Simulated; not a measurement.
ZrW₂: energy from the work of forces and stress

```yaml
crystal:
  lattice:
    - [0.00000, 3.80750, 3.80750]
    - [3.80750, 0.00000, 3.80750]
    - [3.80750, 3.80750, 0.00000]
  atoms:
    - { symbol: Zr, position: [0.50000, 0.50000, 0.50000] }
    - { symbol: Zr, position: [0.75000, 0.75000, 0.75000] }
    - { symbol: W, position: [0.12500, 0.12500, 0.12500] }
    - { symbol: W, position: [0.62500, 0.12500, 0.12500] }
    - { symbol: W, position: [0.12500, 0.12500, 0.62500] }
    - { symbol: W, position: [0.12500, 0.62500, 0.12500] }
```

All numbers below come from DFT r2SCAN, scalar-relativistic, plane waves, PAW.

Settings: cutoff 500 eV, Γ-centred mesh 8×8×8 on the computed 6-atom cell, Gaussian smearing of 0.10 eV; no spin polarisation.

At the start the stress (GPa, compression positive, xx yy zz yz xz xy) is 1.32 1.32 1.32 0.00 0.00 0.00 and all forces are under 0.005 eV/Å. Each variant moves atoms by u and then strains the cell by ε, so an atom ends at (r + u)(1 + ε); shears are tensor components, each standing twice in ε. The starting volume is 110.40 Å³.

Variant 1: strain (xx yy zz yz xz xy, %) -2.75 -2.75 -2.75 0.00 0.00 0.00. There the stress is 23.49 23.49 23.49 0.00 0.00 0.00 GPa.

Variant 2: strain (xx yy zz yz xz xy, %) -1.01 -1.01 -1.01 0.00 0.00 0.00. There the stress is 8.62 8.62 8.62 0.00 0.00 0.00 GPa.

Variant 3: strain (xx yy zz yz xz xy, %) -2.42 -2.85 -1.78 1.00 0.00 0.00, moves (Å) Zr1 (-0.018, 0.000, 0.000); Zr2 (0.098, 0.000, 0.000); W3 (-0.065, -0.029, -0.089); W4 (-0.065, 0.029, 0.089); W5 (0.025, -0.075, -0.077); W6 (0.025, 0.075, 0.077). There the stress is 24.14 24.10 22.59 -2.12 0.00 0.00 GPa and the forces (eV/Å) are Zr1 (0.57, 0.00, 0.00); Zr2 (-1.39, 0.00, 0.00); W3 (2.62, 1.78, 3.74); W4 (2.62, -1.78, -3.74); W5 (-2.21, 0.41, 2.70); W6 (-2.21, -0.41, -2.70).

Variant 4: strain (xx yy zz yz xz xy, %) -0.55 -0.55 0.95 0.00 0.00 0.00, moves (Å) W3 (0.001, 0.037, -0.003); W4 (0.037, -0.001, 0.003); W5 (-0.001, -0.037, -0.003); W6 (-0.037, 0.001, 0.003). There the stress is 2.78 2.78 0.33 0.00 0.00 0.00 GPa and the forces (eV/Å) are Zr1 (0.00, 0.00, 0.00); Zr2 (0.00, 0.00, 0.00); W3 (-0.46, -0.93, -0.26); W4 (-0.93, 0.46, 0.26); W5 (0.46, 0.93, -0.26); W6 (0.93, -0.46, 0.26).

Problem. Estimate each change of free energy from forces and stresses by the trapezoid rule along the path (r + tu)(1 + tε), t from 0 to 1, and compare with the computed change.

Solution. The derivative of the energy along the path is −F·u(1 + tε) for the atoms and −V σ(1 + tε)⁻¹ : ε for the cell, with F, σ and V taken at t (σ positive in compression; 1 eV/Å³ = 160.2 GPa). Averaging t = 0 and t = 1 gives, in meV per atom:
```tsv
variant	work on atoms	work on cell	sum	computed
1	0.0	111.6	111.6	107.9
2	0.0	17.0	17.0	16.9
3	151.0	99.7	250.6	234.0
4	11.2	1.7	13.0	12.9
```

The rule is exact for a quadratic energy surface and overshoots a term ct³ by c/2, so the difference between the last two columns measures the net anharmonic part along the path (terms of opposite sign can cancel, and the finite basis adds a little): 0 to 7 % here.

Spin–orbit coupling is left out, which can shift energies with elements as heavy as these.

Run times: 5 timed runs behind this (r2SCAN single point; inputs of 6 atoms) needed 19 s to 2.2 min of wall time each (median 25 s), on one thread (processor not recorded). The program was a development build.
